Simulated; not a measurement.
This script for a scan of the Hubbard U of TiS2, space group P-3m1 with the Python package of the program (0.2.0) holds a mistake.

Script `plus_u_tis2.py`:
```python
"""DFT+U scan for TiS2."""

import dft as az
import numpy as np
import pandas as pd


def count_gap(report):
    # lowest empty less highest filled band, counting bands; zero where they overlap
    return max(report.get("gap_by_band_count_ev") or 0.0, 0.0)


def main() -> None:
    cell = (
        az.Lattice.from_parameters(3.412, 3.412, 5.695, alpha=90, beta=90, gamma=120)
        .space_group(164)
        .atom("Ti", (0.0, 0.0, 0.0))
        .atom("S", (1 / 3, 2 / 3, 0.25))
    )

    model = (
        cell.calculation()
        .functional("PBE")
        .basis(16 * az.Ha)
        .kpoints(12, 12, 4)
        .occupations("fixed")
        .band_table()
    )
    rows = []
    for u in [0.0, 2.0, 4.0, 6.0]:
        report = model.hubbard("Ti", "d", u_eff=u).run(threads=1, pin="off").report
        shell = report["hubbard"]["n_scf"]
        rows.append((u, count_gap(report), sum(shell) / len(shell), report["n_iterations"]))
    print(pd.DataFrame(rows, columns=["U_eff eV", "gap by band count eV", "Ti d occupation (projector)", "iterations"]).round(4).to_string(index=False))
    print("eigenvalues of the first occupation matrix at the last U, by spin:")
    for channel in report["hubbard"]["n_eig"][0]:
        print("  ", " ".join(f"{n:.3f}" for n in channel))


if __name__ == "__main__":
    main()
```

Output of `python plus_u_tis2.py`:
```text
RunWarning: iter 1: σ=0 fill of 12 bands saw a band overlap (occupied 7.5446 eV > unoccupied 6.8448 eV) — on an unconverged iterate often a transient of an unconverged empty band; one that stands at the close is told there (band_overlap_at_count); if the run fails to converge, the spectrum is likely genuinely metallic [...]
RunWarning: the bands overlap at the fill by count (12 filled at each k-point of a channel): the highest filled level, 7.875388 eV at k-index 0, stands 0.1341 eV over the lowest empty one, 7.741302 eV at k-index 25, so that a fill of the lowest levels lies lower and no gap is reported. A metal, or a carrier in a [...]
 U_eff eV  gap by band count eV  Ti d occupation (projector)  iterations
      0.0                0.0000                       2.6875          11
      2.0                0.1349                       2.5889          10
      4.0                0.5245                       2.4848          10
      6.0                1.0801                       2.3838          10
eigenvalues of the first occupation matrix at the last U, by spin:
   0.101 0.113 0.113 0.432 0.432
```
(Warnings from the package without file and line, shortened, repeats left out.)

No error stopped it. What is wrong with the input all the same?

The fault: fixed occupations, though the bands overlap at this level of theory. The change:

```diff
--- before
+++ after
@@ -25,3 +25,3 @@
         .kpoints(12, 12, 4)
-        .occupations("fixed")
+        .occupations("fermi_dirac", width=0.05)
         .band_table()
```

The mended script runs so:

```console
$ python plus_u_tis2.py
 U_eff eV  gap by band count eV  Ti d occupation (projector)  iterations
      0.0                0.0000                       2.6919           8
      2.0                0.1373                       2.5898           8
      4.0                0.5245                       2.4848          10
      6.0                1.0801                       2.3839          10
eigenvalues of the first occupation matrix at the last U, by spin:
   0.101 0.113 0.113 0.432 0.432
```

Caveats:
- No spin polarisation was allowed.
- A gap by band count of zero or less means overlapping bands, a metal.
- A Hubbard U without spin forces both spins into the same orbitals, which can open a gap or pick a state that a spin-polarised run wouldn't.
- The structure is a deposited one; some such entries were measured under pressure or heat, so a shift against it needn't be the functional's error alone.
- Gaps and levels are Kohn-Sham values on a finite set of k-points.
- Shell occupations and the effect of U depend on the projectors; a run with no .spin step is spin-unpolarised, and each U may end in a state that isn't the lowest.
- Finished in 5.9 s on 1 thread of AMD EPYC 9R45 96-Core Processor (Zen 5), on a shared host, peak memory 0.51 GiB.
